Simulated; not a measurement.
**Replacing Ca by Sr in CaTl**

```xyz
2
Lattice="3.9097 0.0000 0.0000 0.0000 3.9097 0.0000 0.0000 0.0000 3.9097" Properties=species:S:1:pos:R:3 pbc="T T T"
Ca    0.0000    0.0000    0.0000
Tl    1.9549    1.9549    1.9549
```

Method: r2SCAN, PAW datasets, plane waves to 500 eV, 9×9×9 Γ-centred mesh, gaussian occupations of width 0.237 eV. Spin: none. Single points at fixed atoms.

Now every Ca is replaced by Sr on the same fractional sites, and the cell goes from 29.88 to 32.14 Å³ an atom (a = 4.006 Å, b = 4.006 Å, c = 4.006 Å, α = 90.00°, β = 90.00°, γ = 90.00°; 8×8×8 Γ-centred mesh, fermi-dirac occupations of width 0.100 eV).

Question: What changes?

Answer: The runs give:

```
                  quantity    CaTl    SrTl
            pressure (GPa)    -1.2     1.5
formation energy (eV/atom)  -0.517  -0.513
```

Mean Bader charges in e: Ca +1.34 becomes Sr +1.28; Tl -1.34 → -1.28. Sr is about as electronegative as Ca (Pauling 0.95 against 1.00), and the charges barely move. Neither shows a clear gap on its mesh.

Origins: CaTl, a database entry at a slightly scaled volume; SrTl, a database entry at a slightly scaled volume.

Caveats: atoms and cells are not relaxed; wide smearing; pressure is positive in compression; a dash marks a value that doesn't apply or isn't given.

Of two timed runs behind this (inputs of 2 atoms), the shorter took 13 s of wall time and the longer 23 s, on one thread of Intel Xeon Platinum 8488C (Sapphire Rapids), where recorded. Launch command of the longer: `dft run input.yaml --threads 1 --pin off --max-ram 2560MiB --backend cpu --events-out ev --progress --plain --runs-dir out`. Some hosts were shared, and the program was a development build.
